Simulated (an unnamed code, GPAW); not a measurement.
# InP with PBE in single-zeta orbitals from a Python script

These are simulated results from GPAW 26.7.0, not measurements. The cell began as a database structure and was relaxed with r2SCAN in plane waves (unnamed code). All runs are without spin polarisation.

The symmetry is P6_3mc (No. 186, hexagonal); a = 4.170 Å, c = 6.845 Å in the conventional setting, 25.77 Å³ an atom. In is surrounded by 4 P at 2.56 Å; P is surrounded by 4 In at 2.56 Å.

The basis is minimal: single zeta, one radial function for each shell that the log's basis lists. It describes the filled bands fairly and the empty ones poorly.

run.py reads:

```python
import json
from ase import Atoms
from gpaw import GPAW, PW, FermiDirac

atoms = Atoms(['In', 'In', 'P', 'P'],
              cell=[[4.170366, -0.0, 0.0], [-2.085183, 3.611643, -0.0], [0.0, -0.0, 6.844726]],
              scaled_positions=[[0.666667, 0.333333, 0.500243], [0.333333, 0.666667, 0.000243], [0.666667, 0.333333, 0.874758], [0.333333, 0.666667, 0.374758]],
              pbc=True)
calc = GPAW(mode='lcao', basis='sz(dzp)', h=0.2, xc='PBE', kpts={'size': (6, 6, 4), 'gamma': True},
            occupations=FermiDirac(0.02), maxiter=100, legacy_gpaw=True, txt='gpaw.txt')
atoms.calc = calc
res = {'energy': atoms.get_potential_energy(force_consistent=True)}
res['electrons'] = calc.get_number_of_electrons()
res['k'] = calc.get_ibz_k_points().tolist()
res['levels'] = [calc.get_eigenvalues(kpt=i).tolist() for i in range(len(res['k']))]
points = [[0.0, 0.0, 0.0], [0.5, 0.0, 0.0], [0.333333, 0.333333, 0.0], [0.0, 0.0, 0.5], [0.5, 0.0, 0.5], [0.333333, 0.333333, 0.5]]
bands = calc.fixed_density(kpts=points, symmetry='off', txt='bands.txt')
res['points'] = [bands.get_eigenvalues(kpt=i).tolist() for i in range(len(points))]
json.dump(res, open('results.json', 'w'))
print('free energy (eV):', round(res['energy'], 5))
```

Command: `python run.py`.

The log gpaw.txt, trimmed of paths, versions and times, then the last line on the terminal. An iter line gives the energy in eV and the logarithms of the changes of orbitals (plane waves alone) and density (c: converged):

```
___ ___ ___ _ _ _
 |   |   |_  | | | |

 | | | | | . | | | |

 |__ |  _|___|_____|  26.7.0
 |___|_|

Input parameters:
  basis: sz(dzp)
  h: 0.2
  kpts: {gamma: True,
         size: (6, 6, 4)}
  maxiter: 100
  mode: lcao
  occupations: {fixmagmom: False,
                name: fermi-dirac,
                width: 0.02}
  xc: PBE

System changes: positions, numbers, cell, pbc, initial_charges, initial_magmoms

Initialize ...

species:
  In:
    name:    Indium
    Z:       49.0
    valence: 13
    core:    36
    charge:  0.0  # [|e|]
    compensation charges:
      type: gauss
      rc: 0.36  # [Å]
      lmax: 2
    cutoffs:
      filter: 2.09  # [Å]
      core: 2.48  # [Å]
    projectors
    | kind |    occ | energy [eV] | rcut [Å] |

    |------|--------|-------------|----------|

    |   5s |  2.000 |      -8.203 |    1.185 |

    |   5p |  1.000 |      -2.521 |    1.244 |

    |   4d | 10.000 |     -18.629 |    1.148 |

    |    s |        |      19.008 |    1.185 |

    |    p |        |      24.691 |    1.244 |

    |    d |        |       8.583 |    1.148 |

    LCAO basis set for In:
      Name: sz(dzp)
      Number of radial functions: 3
      Number of spherical harmonics: 9
        l=0, rc=7.7188 Bohr: 5s-sz confined orbital
        l=1, rc=10.7500 Bohr: 5p-sz confined orbital
        l=2, rc=4.4219 Bohr: 4d-sz confined orbital
      Number of RI-basis functions 0

  P:
    name:    Phosphorus
    Z:       15.0
    valence: 5
    core:    10
    charge:  0.0  # [|e|]
    compensation charges:
      type: gauss
      rc: 0.30  # [Å]
      lmax: 2
    cutoffs:
      filter: 1.69  # [Å]
      core: 1.81  # [Å]
    projectors
    | kind |    occ | energy [eV] | rcut [Å] |

    |------|--------|-------------|----------|

    |   3s |  2.000 |     -13.968 |    0.953 |

    |   3p |  3.000 |      -5.506 |    0.953 |

    |    s |        |      13.244 |    0.953 |

    |    p |        |      21.705 |    0.953 |

    |    d |        |       0.000 |    0.953 |

    LCAO basis set for P:
      Name: sz(dzp)
      Number of radial functions: 2
      Number of spherical harmonics: 4
        l=0, rc=6.0938 Bohr: 3s-sz confined orbital
        l=1, rc=7.7031 Bohr: 3p-sz confined orbital
      Number of RI-basis functions 0

Reference energy: -338556.666638  # eV

Spin-paired calculation

Convergence criteria:
 Maximum [total energy] change in last 3 cyles: 0.0005 eV / valence electron
 Maximum integral of absolute [dens]ity change: 0.0001 electrons / valence electron
 Maximum integral of absolute [eigenst]ate change: 4e-08 eV^2 / valence electron
 Maximum number of scf [iter]ations: 100
 (Square brackets indicate name in SCF output, whereas a 'c' in
 the SCF output indicates the quantity has converged.)

Symmetries present (total): 1

  ( 1  0  0)
  ( 0  1  0)
  ( 0  0  1)

144 k-points: 6 x 6 x 4 Monkhorst-Pack grid + [1/12,1/12,1/8]
76 k-points in the irreducible part of the Brillouin zone
       k-points in crystal coordinates                weights
   0:     0.00000000    0.00000000    0.00000000          1/144
   1:     0.00000000    0.00000000    0.25000000          2/144
   2:     0.00000000    0.00000000    0.50000000          1/144
   3:     0.00000000    0.16666667   -0.25000000          2/144
   4:     0.00000000    0.16666667    0.00000000          2/144
   5:     0.00000000    0.16666667    0.25000000          2/144
   6:     0.00000000    0.16666667    0.50000000          2/144
   7:     0.00000000    0.33333333   -0.25000000          2/144
   8:     0.00000000    0.33333333    0.00000000          2/144
   9:     0.00000000    0.33333333    0.25000000          2/144
          ...
  75:     0.50000000    0.50000000    0.50000000          1/144

Wave functions: LCAO
  Diagonalizer: Serial LAPACK
  Atomic Correction: dense with blas
  Data-type: complex

Occupation numbers: Fermi-Dirac:
  width: 0.0200  # eV

Eigensolver
   LCAO using direct dense diagonalizer

Densities:
  Coarse grid: 20*20*36 grid
  Fine grid: 40*40*72 grid
  Total Charge: 0.000000

Density mixing:
  Method: separate
  Backend: msr1
  Linear mixing parameter: 0.05
  old densities: 10
  Width of damping distribution: 1.1
  Damping of long wavelength oscillations: 20

Hamiltonian:
  XC and Coulomb potentials evaluated on a 40*40*72 grid
  Using the PBE Exchange-Correlation functional
  Interpolation: tri-quintic (5. degree polynomial)
  Poisson solver: FastPoissonSolver using
    Stencil: 8*3+1=25 point O(h^6) finite-difference Laplacian
    FFT axes: [np.int64(0), np.int64(1), np.int64(2)]
    FST axes: []

XC parameters: PBE with 2 nearest neighbor stencil

Total number of cores used: 1

Number of atoms: 4
Number of atomic orbitals: 26
Number of bands in calculation: 26
Number of valence electrons: 36
Bands to converge: occupied
Positions:
   0 In     2.085185    1.203880    3.424026    ( 0.0000,  0.0000,  0.0000)
   1 In    -0.000002    2.407763    0.001663    ( 0.0000,  0.0000,  0.0000)
   2 P      2.085185    1.203880    5.987479    ( 0.0000,  0.0000,  0.0000)
   3 P     -0.000002    2.407763    2.565116    ( 0.0000,  0.0000,  0.0000)

Unit cell:
           periodic     x           y           z      points  spacing
  1. axis:    yes    4.170366   -0.000000    0.000000    20     0.1806
  2. axis:    yes   -2.085183    3.611643   -0.000000    20     0.1806
  3. axis:    yes    0.000000   -0.000000    6.844726    36     0.1901

  Lengths:   4.170366   4.170366   6.844726
  Angles:   90.000000  90.000000 119.999999

Effective grid spacing dv^(1/3) = 0.1927

iter:   1   -14.607907        c
iter:   2   -14.551535        c -1.20
iter:   3   -14.322677        c -1.24
iter:   4   -14.318875        c -1.99
iter:   5   -14.318306c       c -2.44
iter:   6   -14.318300c       c -3.62
iter:   7   -14.318299c       c -4.16c

Converged after 7 iterations.

Energy contributions relative to reference atoms: (reference = -338556.666638)

Kinetic:        +93.812975
Potential:      -84.501060
External:        +0.000000
XC:             -23.862760
Entropy (-ST):   -0.000000
Local:           +0.232545
SIC:             +0.000000
--------------------------
Free energy:    -14.318299
Extrapolated:   -14.318299

Showing only first 2 kpts
 Kpt  Band  Eigenvalues  Occupancy
  0    16      4.69010    2.00000
  0    17      4.69013    2.00000
  0    18      5.41390    0.00000
  0    19      6.32569    0.00000

  1    16      4.51178    2.00000
  1    17      4.51183    2.00000
  1    18      6.46880    0.00000
  1    19      6.53046    0.00000

Fermi level: 5.06198

Gap: 0.724 eV
Transition (v -> c):
  (s=0, k=0, n=17, [0.00, 0.00, 0.00]) -> (s=0, k=0, n=18, [0.00, 0.00, 0.00])
No difference between direct/indirect transitions

free energy (eV): -14.3183
```

The gap in the log is over the mesh alone; results.json adds the listed points. PBE in single-zeta orbitals gives a gap of 0.72 eV. On the same cell, plane-wave PBE (unnamed code, 12×12×4 k points and the special points) gives a gap of 0.65 eV and r2SCAN a gap of 1.10 eV; on shared hosts these took about 13 and 30 core-seconds on the 4-atom cell. Semilocal gaps usually lie below measured ones.

Spin-orbit coupling is left out, which matters wherever the heavy atoms make up the band edges.
